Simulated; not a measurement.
Free-standing sheet of HfSeS:

```yaml
crystal:
  lattice:
    - [3.67538, 0.00000, 0.00000]
    - [-1.83769, 3.18297, 0.00000]
    - [0.00000, 0.00000, 32.07956]
  periodic: [true, true, false]
  atoms:
    - { symbol: S, position: [0.33333, 0.66667, 0.45271] }
    - { symbol: Hf, position: [0.66667, 0.33333, 0.49638] }
    - { symbol: Se, position: [0.00000, 0.00000, 0.54734] }
```

Method: DFT PBE+D3(BJ), scalar-relativistic, plane waves, PAW. Cutoff 420 eV; k points 9×9×1 on the computed 3-atom cell (Γ-centred); Gaussian smearing, width 0.02 eV; no spin polarisation. The sheet is isolated along c (Coulomb cut-off).

Without a field its gap is 0.73 eV.

Q: An external electric field is applied along +c with the atoms held. How do the gap, the energy and the largest force respond?

A:
| field (V/Å) | gap | ΔE (meV/cell) | largest force (eV/Å) |
| --- | --- | --- | --- |
| -0.20 | 0.74 eV | -6.6 | 0.070 |
| +0.10 | 0.72 eV | -1.5 | 0.036 |
| +0.20 | 0.72 eV | -6.3 | 0.072 |
| +0.35 | 0.71 eV | -19.4 | 0.125 |

Spin-orbit coupling is left out, which matters for the bands of heavy elements.

Timing: 5 timed runs behind this (PBE+D3(BJ) single point; inputs of 3 atoms) took 16 to 58 s of wall time each (median 16 s), on 1 to 2 threads (processor not recorded). Launch command of the longest: `dft run input.yaml --threads 1 --pin off --max-ram 3072MiB --backend cpu --events-out ev --progress --plain --runs-dir out`. The program was a development build.
